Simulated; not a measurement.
**Ga$_{2}$AsP: a fit and a missing row**

Ga$_{2}$AsP, R3m, a = 3.922 Å, c = 19.226 Å. The structure is a Materials Project entry; whether it is the stable form wasn't checked. The program: PBEsol, PAW, 420 eV, Γ-centred 12×12×12 mesh on 4 atoms, Gaussian smearing 0.02 eV; no spin polarisation. Shape and atoms are relaxed at each volume; pressure is positive in compression.

| V (Å³/atom) | P (GPa) |
| --- | --- |
| 19.424 | 8.94 |
| 20.064 | 5.46 |
| 20.704 | 2.50 |
| 21.345 | 0.00 |
| 21.985 | ? |
| 22.625 | -3.90 |

Take V0 = 21.345 Å³/atom, fit the third-order Birch–Murnaghan form to the other rows, and predict the missing pressure.

With the Eulerian strain f = ½[(V0/V)^(2/3) − 1] and y = P/[3f(1 + 2f)^(5/2)], the form is the line y = B0 + 1.5 B0 (B0′ − 4) f. Rows (f, y): 0.03245, 78.5; 0.02106, 78.0; 0.01027, 77.1; -0.01904, 75.2. Means f = 0.01119, y = 77.200; Σ(Δf)² = 0.001464, ΣΔfΔy = 0.09609; the slope is their ratio. y = 76.47 + 65.63 f GPa, so B0 = 76.5 GPa and B0′ = 4 + 2 × (65.63)/(3 × 76.47) = 4.57. At V = 21.985, f = -0.00975, y = 75.83 and P = -2.11 GPa. The run gave -2.11 GPa, the same to the digits shown.

Wall times with 4 atoms in the input, where recorded: PBEsol cell relaxation, 21 s on 4 threads; PBEsol fixed-volume relaxation (5 runs), 1.7 to 3.1 min each on one thread. They ran on various Arm Neoverse and Intel Xeon processors. Each time covers all that its run computed. The hosts were shared, and the program was a development build.
